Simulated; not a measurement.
# SiO2: straining the crystal, biaxial strain in the a-b plane

The task here is to estimate one member of a computed series from the others.

Computed with an electronic-structure code (DFT LDA, scalar-relativistic, plane waves, PAW, unless a step's input says otherwise).

3 further runs of the same task are left out: 3 set aside as unsound or not needed.

## The structure to begin with

It takes space group C222_1 (No. 20, orthorhombic). Conventional cell: a = 4.897 Å, b = 8.805 Å, c = 8.132 Å, α = 90.00°, β = 90.00°, γ = 90.00°. Around Si (site symmetry 1) lie 4 O at 1.60 to 1.61 Å. O (site symmetry 1) is surrounded by 2 Si at 1.61 Å. O (site symmetry 2) has 2 Si at 1.61 Å in its first shell of neighbours. O (site symmetry 2) is surrounded by 2 Si at 1.60 Å.

As a file:

```cif
data_structure
_symmetry_space_group_name_H-M 'P 1'
_symmetry_Int_Tables_number 1
_cell_length_a 4.8966
_cell_length_b 8.1322
_cell_length_c 5.0371
_cell_angle_alpha 90.000
_cell_angle_beta 119.071
_cell_angle_gamma 90.000
_cell_volume 175.31
loop_
_atom_site_label
_atom_site_type_symbol
_atom_site_fract_x
_atom_site_fract_y
_atom_site_fract_z
_atom_site_occupancy
Si1 Si 0.56673 0.93846 0.32769 1
Si2 Si 0.43327 0.43846 0.67231 1
Si3 Si 0.23921 0.06404 0.67265 1
Si4 Si 0.76079 0.56404 0.32735 1
O1 O 0.87077 0.05323 0.43922 1
O2 O 0.12923 0.55323 0.56078 1
O3 O 0.30204 0.00134 0.00026 1
O4 O 0.56823 0.44919 0.43878 1
O5 O 0.34605 0.25124 0.69201 1
O6 O 0.69796 0.50134 0.99974 1
O7 O 0.43177 0.94919 0.56122 1
O8 O 0.65395 0.75124 0.30799 1
```

It goes back to an entry of the Materials Project, which need not be the stable form.

It is the result of an earlier relaxation at this level (volume 14.61 Å³/atom; gap on the mesh: 5.55 eV).

The unstrained cell comes from an earlier run at this level (12 atoms, E(σ→0) -6890.7233 eV, gap 5.55 eV over the zone).

Set-up of the first run:

input.yaml

```yaml
crystal:
  lattice:
    - [4.8476740939, 0.0, 0.0]
    - [0.0, 8.0508447139, 0.0]
    - [-2.4229866884, 0.0, 4.4288979685]
  atoms:
    - { symbol: Si, position: [0.5667305661, 0.9384611053, 0.3276900444] }
    - { symbol: Si, position: [0.4332694339, 0.4384611053, 0.6723099556] }
    - { symbol: Si, position: [0.2392064892, 0.0640357738, 0.6726488472] }
    - { symbol: Si, position: [0.7607935108, 0.5640357738, 0.3273511528] }
    - { symbol: O, position: [0.8707732197, 0.0532319543, 0.4392245927] }
    - { symbol: O, position: [0.1292267803, 0.5532319543, 0.5607754073] }
    - { symbol: O, position: [0.3020357855, 0.0013449983, 0.0002586446] }
    - { symbol: O, position: [0.5682311569, 0.4491860716, 0.4387750531] }
    - { symbol: O, position: [0.3460502028, 0.2512410967, 0.6920106898] }
    - { symbol: O, position: [0.6979642145, 0.5013449983, 0.9997413554] }
    - { symbol: O, position: [0.4317688431, 0.9491860716, 0.5612249469] }
    - { symbol: O, position: [0.6539497972, 0.7512410967, 0.3079893102] }
basis:
  ecutwfc: 420
kpoints:
  mp_grid: { grid: [6, 4, 6] }
hamiltonian:
  xc: lda
scf:
  occupations: { method: gaussian, width: 0.02 }
output:
  forces: true
  stress: true
  eigenvalues: true
relax:
  adjacent_minimum: "off"
  f_tol: 0.008
  max_steps: 40
  cell: { stress_tol: 0.015, fix: [a, b, gamma] }
```

On the command line:

```bash
$ dft run input.yaml --threads 2 --pin off --max-ram 5120MiB --backend cpu --events-out ev --progress --plain --runs-dir out
```

Among the steps run: The cell strained by -1.0 %; The gap over the whole zone at -1.0 %; Strain +1.0 %; Band edges over the zone at +1.0 %; At -2.0 %; Seeking the band edges at -2.0 %; The cell strained by +2.0 %; The gap over the whole zone at +2.0 %.

One of the session's tables, all rows but one given; the rest of the session is left out.

It belongs to the step «Energy, stress and gap against strain». Lengths are those of the vectors of the cell that was run; stresses in GPa:

```
strain (%)  ΔE (meV/atom)  a (Å)  b (Å)
      -2.0            1.2  4.799  7.970
      -1.0            0.3  4.848  8.051
      +0.0            0.0  4.897  8.132
      +1.0              ?      ?      ?
      +2.0            1.0  4.995  8.295
```

**Question.** Estimate the row for strain (%) = +1.0.

Worked estimate for «ΔE (meV/atom)». A straight line through the neighbours (0.0, 0.0) and (2.0, 1.0) gives 0.0 + (1.0 − 0.0) × (1.0 − 0.0) / (2.0 − 0.0) = 0.5; a parabola fitted to 3 rows on both sides gives 0.2.

**Answer.** ΔE (meV/atom): 0.2; a (Å): 4.946; b (Å): 8.213. In «ΔE (meV/atom)» the line misses by +0.3 and the parabola by 0.0.

ΔE is over the unstrained cell. Stress in GPa, positive in compression, on the Cartesian axes of the input.

Run times: 11 timed runs behind this (inputs of 12 atoms) took 21 s to 1.7 min of wall time each (median 41 s), on 2 threads of various AMD EPYC, Arm Neoverse and Intel Xeon processors. For example: LDA single point, 21 s; LDA cell relaxation (5 runs), 41 to 86 s each. Each time covers all that its run computed. The hosts were shared, and the program was a development build.
